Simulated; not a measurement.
**CaSnB2O6: a short molecular-dynamics run**

Aim: set CaSnB2O6 (a database structure, 10 atoms, not relaxed) in motion for 20 steps of 1 fs under a Nosé-Hoover thermostat at 300 K, and see how temperature, energy and positions respond.

Program: an electronic-structure code. Level of theory: DFT PBE, plane waves, PAW, scalar-relativistic, no spin polarisation. These are calculated values, not measurements.

**1. The starting structure**

The cell holds 10 atoms (B2CaO6Sn): a = 4.829 Å, b = 4.829 Å, c = 6.014 Å, α = 66.33°, β = 90.00°, γ = 60.00°.

Structure file:

```xyz
10
Lattice="2.4147 4.1824 0.0000 -2.4147 4.1824 0.0000 -2.4147 1.3941 5.3284" Properties=species:S:1:pos:R:3 pbc="T T T"
Ca    0.0000    0.0000    0.0000
Sn    0.0000    2.7882    2.6642
B    -2.4147    4.1824    3.8285
B     0.0000    5.5765    1.5000
O    -1.0530    4.0515    3.8636
O    -2.9821    5.4270    3.8636
O    -0.7942    7.2510    3.8636
O    -1.3616    5.7074    1.4648
O     0.5675    4.3318    1.4648
O    -1.6205    2.5079    1.4648
```

**2. Molecular dynamics**

The input, input.yaml:

```yaml
crystal:
  lattice:
    - [2.41468949, 4.18236488, 1.31e-06]
    - [-2.41468949, 4.18236488, 1.31e-06]
    - [-2.41468949, 1.39411996, 5.32842244]
  atoms:
    - { symbol: Ca, position: [0.0, 0.0, 0.0] }
    - { symbol: Sn, position: [0.5, 0.0, 0.5] }
    - { symbol: B, position: [0.2395, 0.521, 0.7185] }
    - { symbol: B, position: [0.7605, 0.479, 0.2815] }
    - { symbol: O, position: [0.508, 0.219, 0.7251] }
    - { symbol: O, position: [0.273, 0.7829, 0.7251] }
    - { symbol: O, position: [0.9441, 0.5479, 0.7251] }
    - { symbol: O, position: [0.492, 0.781, 0.2749] }
    - { symbol: O, position: [0.727, 0.2171, 0.2749] }
    - { symbol: O, position: [0.0559, 0.4521, 0.2749] }
kpoints:
  mp_grid: { grid: [4, 4, 3] }
magnetization:
  spin_polarized: false
scf:
  occupations: { method: fermi_dirac, width: 0.1 }
hamiltonian:
  pseudopotentials: { kind: paw }
  xc: pbe
basis:
  ecutwfc: 420
md:
  timestep: 1.0
  n_steps: 20
  ensemble: nvt_nose_hoover
  temperature: 300.0
  initial_velocities: maxwell_boltzmann
  seed: 997075
```

The run is started by

```sh
$ dft run input.yaml --threads 2 --pin off --max-ram 2560MiB --backend cpu --events-out ev --progress --plain --runs-dir out
```

What does the calculation give? Wanted: temperature, first and last step; temperature, second half; potential energy, second half; largest change of the conserved energy; mean square displacement, second half.

The runs gave:

| quantity | value |
| --- | --- |
| length | 20 steps of 1 fs |
| temperature, first and last step | 300 and 188 K |
| temperature, second half | mean 184 K, from 177 to 188 K |
| potential energy, second half | +14 meV/atom from the start |
| largest change of the conserved energy | 0.10 meV/atom |
| mean square displacement, second half | O 0.006, Ca 0.004, B 0.004, Sn 0.000 Å² |

What this shows: Against a set 300 K the second half averages 184 K with a spread of 3 K (in equilibrium 10 atoms would scatter by about 82 K, over a far longer run); 14 meV/atom has gone into potential energy, and a thermostat that acts over some 100 fs has not made it up in 20 fs. The conserved energy strays from its start by at most 0.10 meV/atom, 0.4 % of the mean kinetic energy, so a step of 1 fs is short enough over this time. No atom gets farther than 0.15 Å from its start, with the drift of the whole removed, against a typical distance of 1.4 Å between sites at the start. A run of 20 fs with 10 atoms shows the motion but fixes no equilibrium value.

Cost: the run behind this (10 atoms in its input) needed 2.2 min (wall time) on 2 threads of Arm Neoverse N1. The host was shared with other jobs. The program was a development build.
